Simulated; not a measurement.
**N interstitial in Si**

The calculation used DFT PBEsol, scalar-relativistic, plane waves, PAW. Run with 420 eV cutoff, 3×3×3 k-mesh, Gaussian smearing of 0.02 eV, collinear spin in charge 0 alone.

Host crystal, relaxed:

```xyz
2
Lattice="0.0000 2.7169 2.7169 2.7169 0.0000 2.7169 2.7169 2.7169 0.0000" Properties=species:S:1:pos:R:3 pbc="T T T"
Si    1.3585    1.3585    1.3585
Si    0.0000    0.0000    0.0000
```

Supercell of 32 atoms, rows in host cell vectors: -1 -1 3; -1 -1 -1; 3 -1 -1. Atoms relax at the host's cell from a start displaced at random by 0.06 Å near the defect, so other minima may exist. The cell is small, so energies carry finite-size errors of tenths of an eV. The host's Kohn–Sham gap is 0.46 eV. Atoms are taken from and returned to the elements' standard states. Charged cells are corrected for image charges with the computed static dielectric tensor (mean 13.3) and aligned with the host's potential at far atoms (alignment terms reach 0.13 eV; the program doubts the alignment in some charges, where it is up to 0.13 eV). No band-filling term is added, and the Fermi level counts from the host's valence band top.

Starting moments were lost in some runs.

Defect: N interstitial at (0.500, 0.500, 0.500) of the host cell.

Problem. What is the formation energy of the neutral defect?

Solution. 2.90 eV.

Problem. Does the neutral defect carry a moment, and how do its surroundings relax?

Solution. It adds no moment. The nearest neighbours before are 4 Si at 2.35 Å, 6 Si at 2.72 Å; after relaxation the atoms near the site are 3 Si at 1.87 Å, 1 Si at 2.55 Å, 2 Si at 2.56 Å; the largest move is 1.07 Å.

Problem. Charges +1, 0, -1 were computed. Which is stable where in the gap?

Solution. Among the charges computed the stable one is 0 at the valence band top, changing to -1 at 0.33 eV. In charge +1 the extra carrier would gain by moving to a band edge of the host, so it isn't bound in the gap. In charge +1, 0, -1 the cell has partly filled bands: a level of the defect may be part filled, the carrier may sit in the host's bands, or levels may cross between the k points, so transitions that involve it are doubtful. Other sites of the defect weren't tried. Levels between neighbouring charges: (+1/0) -0.10 eV, (0/-1) 0.33 eV.

Cost: 6 of the runs behind this (inputs of 2 to 33 atoms) took 0.85 s to 8.5 min of wall time each (median 51 s), on 1 to 4 threads of Arm Neoverse V2 or Intel Xeon Platinum 8488C (Sapphire Rapids), where recorded. For example: PBEsol single point (32 atoms), 5.3 s on 4 threads; PBEsol relaxation (3 runs, 33 atoms), 96 s to 8.5 min each on 4 threads. Launch command of the longest: `dft run input.yaml --threads 4 --pin off --max-ram 10240MiB --backend cpu --events-out ev --progress --plain --runs-dir out`. This isn't a like-for-like benchmark. Some machines were shared with other jobs. The program was a development build.
